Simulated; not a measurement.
CaF2 (Fluorite):

```xyz
3
Lattice="0.0000 2.7310 2.7310 2.7310 0.0000 2.7310 2.7310 2.7310 0.0000" Properties=species:S:1:pos:R:3 pbc="T T T"
Ca    0.0000    0.0000    0.0000
F     4.0965    4.0965    4.0965
F     1.3655    1.3655    1.3655
```

Base run:

```yaml
Program: an electronic-structure code
Functional: r2SCAN
Potentials_or_basis: all-electron LAPW, scalar-relativistic
Cutoff: 240 eV (chosen from the basis error)
Basis_error_allowed: 0.002 eV/atom
k_mesh: 8 × 8 × 8
Occupations: fermi-dirac, width 0.05 eV
Spin: no spin polarisation
```

Its results: band gap on the k mesh 7.95 eV, indirect (least direct gap 8.21 eV); pressure -1.1 GPa.

The run is repeated on the same cell with these changes: functional from r2SCAN to LDA. What comes out?

Band gap on the k mesh 6.91 eV, indirect (least direct gap 7.17 eV); pressure -6.4 GPa.

r2SCAN gives the wider gap, since meta-GGAs in the generalised Kohn-Sham scheme recover part of the derivative discontinuity.

Wall time of the runs with 3 atoms in the input: LDA band structure, 4.7 s; r2SCAN band structure, 6.2 s. They ran on 2 threads of AMD EPYC 7R13 (Zen 3). The times give a sense of scale, and aren't a controlled comparison. The hosts were shared, so the times are rough. The program was a development build.
